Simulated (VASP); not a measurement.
Crystal: SnS.

```
CELL_PARAMETERS angstrom
0.00000 2.90000 2.90000
2.90000 0.00000 2.90000
2.90000 2.90000 0.00000
ATOMIC_POSITIONS crystal
Sn 0.50000 0.50000 0.50000
S 0.00000 0.00000 0.00000
```

Measurements of this composition are mostly on another form, of space group No. 62.

```yaml
Program: VASP 6.6.1
Task: relaxation of cell and atoms
Functional: PBE
Potentials_or_basis: VASP PAW PBE potentials, release 64 (Sn_d, S)
Cutoff: 600 eV
k_mesh: 10 × 10 × 10
Occupations: gaussian, width 0.03 eV
Spin: no spin polarisation
```

At the start: pressure 1.4 GPa; volume 24.39 Å³/atom.

**Question.** Where does the relaxation end?

**Answer.** Over 3 steps the energy falls by 2.7 meV/atom and the volume is 25.02 Å³/atom (+2.6 %); space group Fm-3m (No. 225, to 0.05 Å).

Step by step:
| step | energy change (eV) | largest force (eV/Å) | pressure (GPa) | volume (Å³) |
| --- | --- | --- | --- | --- |
| 1 | 0.0000 | 0.0000 | 1.40 | 48.78 |
| 2 | -0.0050 | 0.0000 | -0.23 | 50.30 |
| 3 | -0.0053 | 0.0000 | -0.04 | 50.04 |

Final structure:
```
CELL_PARAMETERS angstrom
0.00000 2.92479 2.92479
2.92479 0.00000 2.92479
2.92479 2.92479 0.00000
ATOMIC_POSITIONS crystal
Sn 0.50000 0.50000 0.50000
S 0.00000 0.00000 0.00000
```

The PBE cell relaxation behind this (2 atoms in its input) took 63 s of wall time on one MPI rank of Intel Xeon Platinum 8375C (Ice Lake). Launch command: `mpirun -np 1 vasp_std > vasp.out`. The host was shared, so the time is rough.
